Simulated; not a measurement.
**ZrSiO4: Sb on a Zr site**

Computed with a plane-wave PAW code (scalar-relativistic, PAW set soft_2): PBE, collinear spin where a state has unpaired electrons to hold, 420 eV cutoff, k-mesh 2×2×2.

The relaxed host crystal (Kohn–Sham gap 4.59 eV over the whole zone):

```
Zr Si O
1.0
    -3.33876    3.33876    3.01174
     3.33876   -3.33876    3.01174
     3.33876    3.33876   -3.01174
Zr Si O
2 2 8
Cartesian
  0.0000 0.0000 0.0000
  0.0000 3.3388 1.5059
  0.0000 0.0000 3.0117
  3.3388 0.0000 1.5059
  3.3388 2.1117 -1.0862
  4.5658 0.0000 0.4196
  2.1117 0.0000 0.4196
  0.0000 1.2271 1.9255
  2.1117 3.3388 1.0862
  3.3388 1.2271 2.5921
  3.3388 -1.2271 2.5921
  1.2271 0.0000 4.0980
```

Supercell of 36 atoms, rows of the matrix [[1,0,1],[0,1,1],[-2,-2,-1]] times the cell vectors; Sb on a Zr site at (0.000, 0.000, 0.000) in fractions of the cell above. Atoms are relaxed at the host's cell; charged cells sit in a uniform background. The cell loses 1 of its 6 Zr, so this is a heavily doped crystal.

Distances from the Sb atom (Å), by shell of the perfect crystal:

```csv
shell,perfect crystal,charge +1,charge 0
4 O,2.15,2.14,2.18
4 O,2.28,2.22,2.34
2 Si,3.01,3.01,3.04
```

| charge | moment of the cell (μB) | moment on Sb (μB) | gap of the cell on the mesh (eV) | carriers |
| --- | --- | --- | --- | --- |
| +1 | 0.00 | 0.00 | 1.25 | none in the bands |
| 0 | 0.50 | 0.10 | 0.00 | level in the gap, partly filled |

On this mesh the host's own supercell has a gap of 4.62 eV.

Question: What do these numbers say about the valence and the carriers?

Answer: At charge 0 a level in the gap is left partly filled; a distortion or another spin state could split it and lower the energy.

Question: Where are the charge-transition levels, and which charge is stable?

Answer: Charge-transition levels, with point-charge and potential-alignment terms: (+1/0) lies 1.19 eV above the valence band top. Lowest charge for a Fermi level at the valence band top: +1, at mid gap: 0, at the conduction band bottom: 0 (among the charges +1, 0).

Formation energy of the neutral defect: 7.92 eV, taking atoms from and to the elements' standard states (no corrections for gases), so it belongs to those chemical potentials alone.

Caveats: semilocal functionals make gaps too small, which shifts levels too; small supercell, so energies and levels can be off by tenths of an eV; the atoms kept the symmetry of the start, so a distorted state could lie lower.

With charge +1 the cell has no moment and no carriers, as expected for Sb(V) with an empty 5s shell. The added electron goes into a gap level that is probably the antibonding combination of Sb 5s and O 2p. This would explain why both oxygen shells move outward in the neutral cell, the farther one most, from 2.22 to 2.34 Å.

Although Sb has one valence electron more than Zr, it is therefore not a shallow donor here. The (+1/0) level, 1.19 eV above the valence band top, lies low in the gap, so the extra electron is held deep rather than released to the conduction band.

The neutral state is formally Sb(IV), 5s¹, for which an isolated centre would carry one full unpaired spin. The moment of 0.50 μB suggests instead that the level broadens into a band between periodic images, with both spin channels partly filled. Since Sb(IV) tends to disproportionate into Sb(III) and Sb(V), a negatively charged 5s² state could displace the neutral one over part of the gap.

Cost: 6 of the runs behind this took 3.6 to 67 s of wall time each (median 19 s), on 8 threads of Arm Neoverse V1. Of these: PBE single point (36 atoms), 3.6 s; PBE cell relaxation (12 atoms), 20 s; PBE relaxation (2 runs, 36 atoms), 18 to 40 s each; PBE phonon run, 67 s. Launch command: `dft run input.yaml --threads 8 --pin off --max-ram 16384MiB --backend cpu --events-out ev --progress --plain --runs-dir out`. Each time covers all that its run computed. The machines were shared with other jobs. The program was a development build.
